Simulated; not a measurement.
The system is Ta2CN.

```
Ta N C
1.0
     3.14677    0.00000    0.00000
     0.00000    3.14677    0.00000
     0.00000    0.00000    4.45770
Ta N C
2 1 1
Cartesian
  1.5734 1.5734 2.2288
  0.0000 0.0000 0.0000
  1.5734 1.5734 0.0000
  0.0000 0.0000 2.2288
```

The cell comes from a database or a generator and needn't be the stable form of this composition.

| Property | Result |
| --- | --- |
| Program | unnamed code |
| Task | single point |
| Functional | PBEsol |
| Potentials or basis | all-electron LAPW, scalar-relativistic |
| Cutoff | 350 eV (chosen from the basis error) |
| Basis error allowed | 0.001 eV/atom |
| k mesh | 8 × 8 × 6 |
| Occupations | fermi-dirac, width 0.05 eV |
| Spin | no spin polarisation |

On this cell: pressure -10.2 GPa; largest force under 0.003 eV/Å; band gap on the k mesh none (metal or under the smearing width).

The same run follows on a disturbed copy (atoms moved at random, drawn with an rms of 0.05 Å):

```
CELL_PARAMETERS angstrom
3.14677 0.00000 0.00000
0.00000 3.14677 0.00000
0.00000 0.00000 4.45770
ATOMIC_POSITIONS crystal
Ta 0.51353 0.50333 0.50020
Ta 0.00263 0.01421 0.00434
N 0.50680 0.49791 0.00964
C 0.00518 0.99215 0.50419
```

Task: What does the disturbed cell give?

Result: The energy (extrapolated to zero smearing) moves by +8.0 meV/atom; pressure -9.6 GPa; largest force 0.559 eV/Å; band gap on the k mesh none (metal or under the smearing width).

Forces on the atoms (eV/Å):
```
Ta  -0.341 -0.328  0.290
Ta   0.159 -0.512 -0.053
N   -0.089  0.357 -0.311
C    0.272  0.483  0.074
```

Stress tensor (GPa, compression positive):
```
 -9.47   0.02  -0.01
  0.02  -9.33   0.08
 -0.01   0.08 -10.06
```

Of two timed runs behind this (PBEsol single point; inputs of 4 atoms), the shorter took 52 s of wall time and the longer 5.2 min, on 2 threads of AMD EPYC (Zen 3). Launch command: `dft run input.yaml --threads 2 --pin off --max-ram 8192MiB --backend cpu --events-out ev --progress --plain --runs-dir out`. The hosts were shared with other jobs. The program was a development build.
